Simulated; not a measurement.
TlBiSe₂ (R-3m) from a database structure at its r2SCAN+rVV10 geometry, run at 2 levels of theory. (Simulation; spin polarisation is off.)

The LDA input:
```yaml
crystal:
  lattice:
    - [2.1255323909, 1.227176698, 7.518474752]
    - [-2.1255323909, 1.227176698, 7.518474752]
    - [0.0, -2.4543533961, 7.518474752]
  atoms:
    - { symbol: Tl, position: [0.5, 0.5, 0.5] }
    - { symbol: Bi, position: [0.0, 0.0, 0.0] }
    - { symbol: Se, position: [0.7397887375, 0.7397887375, 0.7397887375] }
    - { symbol: Se, position: [0.2602112625, 0.2602112625, 0.2602112625] }
kpoints:
  mp_grid: { grid: [8, 8, 8] }
  band_path:
    path:
      - [0.0, 0.0, 0.0]
      - [0.5, 0.5, 0.5]
      - [0.8155724955, 0.1844275045, 0.5]
      - [0.5, -0.1844275045, 0.1844275045]
      - [0.5, 0.0, 0.0]
      - [0.3422137523, -0.3422137523, 0.0]
      - [0.6577862477, 0.0, 0.3422137523]
      - [0.5, 0.0, 0.5]
    npoints: 1
hamiltonian:
  xc: lda
scf:
  occupations: { method: fermi_dirac, width: 0.02 }
  n_extra_bands: 5
output:
  forces: true
  stress: true
  eigenvalues: true
```

Main results, then, where recorded, the levels near the gap in eV from the Fermi energy (columns number the bands from 0), one row a point of the path (Γ, T, H₂, H₀, L, S₀, S₂, F):
```
Crystal: 4 atoms, lattice volume = 117.667 Å³
Symmetry: 12 space group operations
Space group: R-3m (ITA 166)
```
```
Basis set: ecut = 420 eV, 2299 PW (Γ), FFT grids on a1−a3, a2−a3, a3
k-points: 65 of 512
SCF 1 converged in 8 iterations: F = -34000.533563 eV  dr2 = 4.18e-8
Free energy (F): -34000.533563 eV
Internal energy: -34000.533458 eV  (E = F + TS)
E sigma→0 (E₀):  -34000.533510 eV
Entropy (-TS):   -0.000105 eV (-0.026 meV/atom)
Fermi energy:    8.297131 eV
--- Forces (eV/Å), atoms counted from 1 ---
  atom   1  Tl      0.00000      0.00000      0.00000
  atom   2  Bi      0.00000      0.00000      0.00000
  atom   3  Se      0.00000      0.00000      0.00855
  atom   4  Se      0.00000      0.00000    -0.00855
--- Stress (GPa, compression-positive) ---
       -2.181916       0.000000       0.000000
        0.000000      -2.181916       0.000000
        0.000000       0.000000      -2.613270
  P = ⅓ Tr σ = -2.3257 GPa (-23.257 kbar)
```
```tsv
band_25	band_26	band_27	band_28	band_29	band_30	band_31	band_32
-2.034	-2.034	-1.377	-1.377	-0.008	0.008	1.498	1.498
-1.984	-1.687	-1.485	-1.485	-0.850	1.208	1.785	1.785
-4.054	-3.459	-2.330	-1.577	-1.371	1.984	2.081	3.296
-4.054	-3.459	-2.330	-1.577	-1.371	1.984	2.081	3.296
-3.265	-2.876	-2.350	-2.148	-1.842	2.232	2.820	2.955
-3.942	-3.601	-2.291	-1.783	-0.941	1.370	2.592	3.036
-3.942	-3.601	-2.291	-1.783	-0.941	1.370	2.592	3.036
-3.439	-3.430	-1.521	-1.414	-0.294	0.190	1.425	1.914
```

LDA gives a direct gap of 0.02 eV at Γ. (With 0.02 eV of smearing so small a gap leaves both edges partly filled, and it could close between the points sampled.)

Question: Another run on the same cell gave
```
Basis set: ecut = 500 eV, 3027 PW (Γ), FFT grids on a1−a3, a2−a3, a3
k-points: 65 of 512
SCF 1 converged in 7 iterations: F = -34827.918662 eV  dr2 = 1.70e-8
Free energy (F): -34827.918662 eV
Fermi energy:    8.686189 eV
--- Forces (eV/Å), atoms counted from 1 ---
  atom   1  Tl      0.00000      0.00000      0.00000
  atom   2  Bi      0.00000      0.00000      0.00000
  atom   3  Se      0.00000      0.00000    -0.02400
  atom   4  Se      0.00000      0.00000      0.02400
--- Stress (GPa, compression-positive) ---
        0.968932       0.000000       0.000000
        0.000000       0.968932       0.000000
        0.000000       0.000000       1.021852
  P = ⅓ Tr σ = 0.9866 GPa (9.866 kbar)
```
```tsv
band_25	band_26	band_27	band_28	band_29	band_30	band_31	band_32
-2.412	-2.412	-1.755	-1.755	-0.178	0.178	1.522	1.522
-2.359	-1.898	-1.860	-1.860	-0.981	1.222	1.800	1.800
-4.416	-3.761	-2.651	-1.853	-1.598	2.127	2.204	3.396
-4.416	-3.761	-2.651	-1.853	-1.598	2.127	2.204	3.396
-3.652	-3.158	-2.586	-2.373	-2.196	2.338	2.974	3.013
-4.315	-3.894	-2.624	-2.013	-1.224	1.524	2.741	3.128
-4.315	-3.894	-2.624	-2.013	-1.224	1.524	2.741	3.128
-3.817	-3.803	-1.891	-1.792	-0.470	0.378	1.514	1.988
```
Which level of theory and mesh gave it?

Answer: It is r2SCAN, on 8×8×8; the blocks that differ from the first input, but for the band path:
```yaml
hamiltonian:
  xc: r2scan
```
r2SCAN gives a direct gap of 0.36 eV at Γ. The mean pressure at these positions is +0.99 GPa, compression counted positive.

Totals of different functionals can't be compared.

Spin-orbit coupling is left out; in compounds of Pb, Bi, Tl or Hg it can lower a gap by up to about 1 eV, split its edges or invert the bands.

Timing: 5 timed runs behind this (inputs of 4 atoms) took 8.3 to 53 s of wall time each (median 19 s), on 2 threads of Arm Neoverse V1 or Arm Neoverse V2. For example: LDA single point, 8.3 s; r2SCAN single point, 19 s; r2SCAN+rVV10 relaxation, 53 s. Launch command: `dft run input.yaml --threads 2 --pin off --max-ram 2211MiB --backend cpu --events-out ev --progress --plain --runs-dir out`. This isn't a like-for-like benchmark. The hosts were shared, and the program was a development build.
